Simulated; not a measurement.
**Notes on Ba$_{2}$LaNbO$_{6}$**

```yaml
crystal:
  lattice:
    - [1.74191, 3.02207, 4.90492]
    - [1.74191, -3.02207, 4.90492]
    - [3.48397, 0.00000, -4.90492]
  atoms:
    - { symbol: Ba, position: [0.25240, 0.25240, 0.75460] }
    - { symbol: Ba, position: [0.74760, 0.74760, 0.24540] }
    - { symbol: La, position: [0.00000, 0.00000, 0.00000] }
    - { symbol: Nb, position: [0.50000, 0.50000, 0.50000] }
    - { symbol: O, position: [0.28100, 0.28100, 0.35600] }
    - { symbol: O, position: [0.71900, 0.71900, 0.64400] }
    - { symbol: O, position: [0.27400, 0.75800, 0.73230] }
    - { symbol: O, position: [0.24200, 0.72600, 0.26770] }
    - { symbol: O, position: [0.72600, 0.24200, 0.26770] }
    - { symbol: O, position: [0.75800, 0.27400, 0.73230] }
```

The numbers come from plane-wave PAW DFT: r2SCAN, no spin polarisation, 500 eV, 5×5×5 Γ-centred k points, fermi-dirac occupations (width 0.1 eV). Nothing was relaxed.

Task: What do density and ELF say about some of the short contacts?

Result: Nb–O at 1.92 Å: least valence density 1.03 e/Å³ and ELF 0.27 there. La–O at 2.32 Å: least valence density 0.50 e/Å³ and ELF 0.20 there. Ba–O at 2.58 Å: least valence density 0.28 e/Å³ and ELF 0.13 there, a closed-shell (ionic or weak) contact. Both are smooth PAW fields, read partly inside the augmentation spheres.

Task: Is the cell too large or too small?

Result: The pressure is 9.5 GPa (compression positive), so with the atoms held at these fractions the cell would first expand; the forces are large, so a full relaxation may end otherwise. The principal stresses 7.2, 8.7, 12.4 GPa differ, so its shape would change too.

Task: Where is the largest force?

Result: The largest is on O5 (and as large on other atoms): 2.29 eV/Å, components (-2.17, 0.00, -0.73). It makes 150° with the line to a nearest neighbour, Nb4 at 1.92 Å, pointing away from it.

Task: What is the formation energy?

Result: -3.21 eV an atom against the elements' usual phases (free molecules for gases, crystals otherwise, with no correction for O₂ or N₂), so it is bound against them; other compounds may still compete. Relaxing would lower it.

Task: Is there a gap, and of what kind?

Result: The gap is 3.58 eV, direct at the points sampled. A semilocal functional usually gives too small a gap.

Task: What is the character of the valence top and the conduction bottom?

Result: Within 0.7 eV of the edges, the states project mainly on O p (91 %) below the gap and on Nb d (54 %) and La d (18 %) above it.

Origin: a database entry at a rescaled volume. Caveats: forces this large suggest misplaced atoms in the database entry; atoms or cell far from equilibrium; f levels without a U or exact exchange are poorly placed.

The run behind this (10 atoms in its input) took 30 s (wall time) on one thread (processor not recorded). The program was a development build.
